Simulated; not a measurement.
Set up this calculation, as the native input.

| Property | Result |
| --- | --- |
| Task | band structure |
| Functional | PBE0 |
| Potentials or basis | built-in PAW |
| Cutoff | 420 eV (not typed: the program's choice for these potentials) |
| k mesh | 6 × 6 × 2 |
| Occupations | fermi-dirac, width 0.05 eV |
| Spin | no spin polarisation |
| Path | [["G", "X", "S", "R", "A", "Z", "G", "Y", "X1", "A1", "T", "Y"], ["Z", "T"]] |
| Points for each segment of the path | 4 |

The system is HgI2.

```xyz
6
Lattice="2.3668 -3.7041 0.0000 2.3668 3.7041 0.0000 0.0000 0.0000 13.9430" Properties=species:S:1:pos:R:3 pbc="T T T"
Hg    2.3668    1.1750    7.0259
Hg    2.3668   -1.1750    0.0544
I     2.3668   -0.6897    5.1742
I     2.3668    0.6897   12.1457
I     2.3668    3.0418    8.8789
I     2.3668   -3.0418    1.9074
```

The input as run:

input

```
crystal:
  lattice:
    - [2.3668, -3.70415, 0.0]
    - [2.3668, 3.70415, 0.0]
    - [0.0, 0.0, 13.943]
  atoms:
    - { symbol: Hg, position: [0.3414, 0.6586, 0.5039] }
    - { symbol: Hg, position: [0.6586, 0.3414, 0.0039] }
    - { symbol: I, position: [0.5931, 0.4069, 0.3711] }
    - { symbol: I, position: [0.4069, 0.5931, 0.8711] }
    - { symbol: I, position: [0.0894, 0.9106, 0.6368] }
    - { symbol: I, position: [0.9106, 0.0894, 0.1368] }
hamiltonian:
  xc: pbe0
  pseudopotentials: { kind: paw }
kpoints:
  mp_grid: { grid: [6, 6, 2] }
  band_path:
    path:
      - [[0.0, 0.0, 0.0], [0.3520671527, 0.3520671527, 0.0], [0.0, 0.5, 0.0], [0.0, 0.5, 0.5], [0.3520671527, 0.3520671527, 0.5], [0.0, 0.0, 0.5], [0.0, 0.0, 0.0], [-0.5, 0.5, 0.0], [-0.3520671527, 0.6479328473, 0.0], [-0.3520671527, 0.6479328473, 0.5], [-0.5, 0.5, 0.5], [-0.5, 0.5, 0.0]]
      - [[0.0, 0.0, 0.5], [-0.5, 0.5, 0.5]]
    npoints: 4
scf:
  occupations: { method: fermi_dirac, width: 0.05 }
  n_extra_bands: 15
output:
  forces: true
  stress: true
  eigenvalues: true
  fatbands: false
```

Results of the run:

```json
{
  "Pressure": "0.9 GPa",
  "Largest force": "0.044 eV/Å",
  "Band gap on the k mesh": "3.67 eV, indirect (least direct gap 3.92 eV)",
  "Band gap along the path": "3.66 eV, indirect (least direct gap 3.92 eV)"
}
```

Caveat: spin-orbit coupling is left out, which moves the levels of the heavy elements; this functional lacks dispersion, which binds the layers, so the pressure and a relaxed spacing across them are unreliable; the PAW data sets come from PBE, with cores solved anew for the run's functional, which leaves a small shift of forces and pressure; the thresholds are loose for stress.

It took 4.5 min on 1 × NVIDIA H100 80GB HBM3 with 2 threads of AMD EPYC 7R13 Processor (Zen 3), with other jobs on the host, peak memory 4.8 GiB.
